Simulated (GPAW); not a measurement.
Runs of GPAW 26.7.0 on CuCl2. Symmetry: P4/mmm, No. 123, tetragonal system. Conventional cell: a = 4.521 Å, b = 4.521 Å, c = 4.318 Å, α = 90.00°, β = 90.00°, γ = 90.00°. Cu (site symmetry 4/mmm) has 4 Cl at 2.26 Å as nearest neighbours. Cl (site symmetry mmm) is surrounded by 2 Cu at 2.26 Å. Measurements of this composition are mostly on another form, of space group No. 12.

```tsv
level	gap on the mesh (eV)	pressure (GPa)	relaxed volume (Å³/atom)
PBEsol	none	0.1	(a)
PBEsol+D3	none	0.0	23.97
PBEsol+D3(BJ)	none	0.0	23.72
PBEsol+D3(BJ)+ATM	none	0.0	(b)
PBEsol+D4	none	0.0	24.38
```

Alike in all rows: task relaxation of cell and atoms; potentials or basis PAW data sets generated in the run's folder for this functional, pw; no spin polarisation; cell relaxed; k mesh 5 × 5 × 5; cutoff (eV) 600; smearing fermi-dirac 0.05 eV.

**Question.** Estimate the missing entries.

**Answer.** (a) 28.65; (b) 23.94.

Caveats: with this Cu data set, volumes or pressures lay over 1.5 % or 2 GPa off other programs in two to four cells of ten; the real-space grid changes only in steps as the cell moves; an odd number of electrons without spin polarisation forces a metal; a magnetic or distorted state may lie lower; the run has no spin polarisation; semilocal functionals often make such compounds metallic where correlation or magnetic order opens a gap, which also shifts bond lengths; the volume moved by over 15 % at a fixed basis, so the end points are rough (some runs).

A gap of «none» marks a metal or a gap under the smearing width.

Time and hardware: 5 timed runs behind this (inputs of 3 atoms) took 82 s to 4.5 min of wall time each (median 4.5 min), on one thread of Arm Neoverse V1. For example: PBEsol cell relaxation, 82 s; PBEsol+D4 cell relaxation, 4.5 min; PBEsol+D3(BJ) cell relaxation, 4.5 min; PBEsol+D3 cell relaxation, 4.5 min. The times give a sense of scale, and aren't a controlled comparison. The hosts were shared, so the times are rough.
